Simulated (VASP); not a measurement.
Runs of VASP 6.6.1 on Al2O3. It takes space group R-3 (No. 148, trigonal). Conventional cell: a = 4.798 Å, b = 4.798 Å, c = 13.388 Å, α = 90.00°, β = 90.00°, γ = 120.00°. Around Al (site symmetry 3) lie 6 O at 1.83 to 2.00 Å. Al (site symmetry -3) is surrounded by 6 O at 1.92 Å. Al (site symmetry -3) is surrounded by 6 O at 1.91 Å. O (site symmetry 1) has 4 Al at 1.83 to 2.00 Å as nearest neighbours. Measurements of this composition are mostly on another form, of space group No. 167.

```csv
task,level,potentials or basis,cell,cutoff (eV),gap on the mesh (eV),pressure (GPa),relaxed volume (Å³/atom)
band structure,LDA,"VASP PAW LDA potentials, release 64 (Al, O)",as given,520,5.99,-,-
relaxation of cell and atoms,RPBE+D3(BJ),"VASP PAW PBE potentials, release 64 (Al, O)",relaxed,600,(c),0.0,8.57
relaxation of cell and atoms,RPBE+D3,"VASP PAW PBE potentials, release 64 (Al, O)",relaxed,600,5.89,0.0,9.10
band structure,PBEsol,"VASP PAW PBE potentials, release 64 (Al, O)",as given,520,5.97,-,-
relaxation of cell and atoms,PBEsol+D4,"VASP PAW PBE potentials, release 64 (Al, O)",relaxed,600,5.97,0.0,8.87
relaxation of cell and atoms,RPBE+D4,"VASP PAW PBE potentials, release 64 (Al, O)",relaxed,600,(b),0.1,(a)
relaxation of cell and atoms,LDA,"VASP PAW LDA potentials, release 64 (Al, O)",relaxed,600,6.16,0.0,8.75
relaxation of cell and atoms,PBEsol+rVV10,"VASP PAW PBE potentials, release 64 (Al, O)",relaxed,600,(d),0.0,8.96
```

Alike in all rows: no spin polarisation; k mesh 7 × 7 × 7; smearing fermi-dirac 0.05 eV.

**Question.** Estimate the missing entries.

**Answer.** (a) 8.90; (b) 6.09; (c) 6.54; (d) 5.84.

Caveats: the PAW data sets were made with another functional, which shifts forces and pressure a little (some runs); an odd mesh through Γ misses points on the zone boundary, where band edges often lie (some runs).

Runs at the PBE level aren't shown here.

Time and hardware: 8 timed runs behind this (inputs of 10 atoms) took 3.2 to 14 min of wall time each (median 9.4 min), on one MPI rank of AMD EPYC 9R45 (Zen 5) or Intel Xeon 6975P-C (Granite Rapids). Among them: LDA band structure, 3.2 min; PBEsol band structure, 4.4 min; LDA cell relaxation, 7.1 min; RPBE+D3(BJ) cell relaxation, 11 min; RPBE+D4 cell relaxation, 12 min; RPBE+D3 cell relaxation, 14 min. Launch command: `mpirun -np 1 vasp_std > vasp.out`. The times give a sense of scale, and aren't a controlled comparison. The hosts were shared with other jobs, which can slow a run.
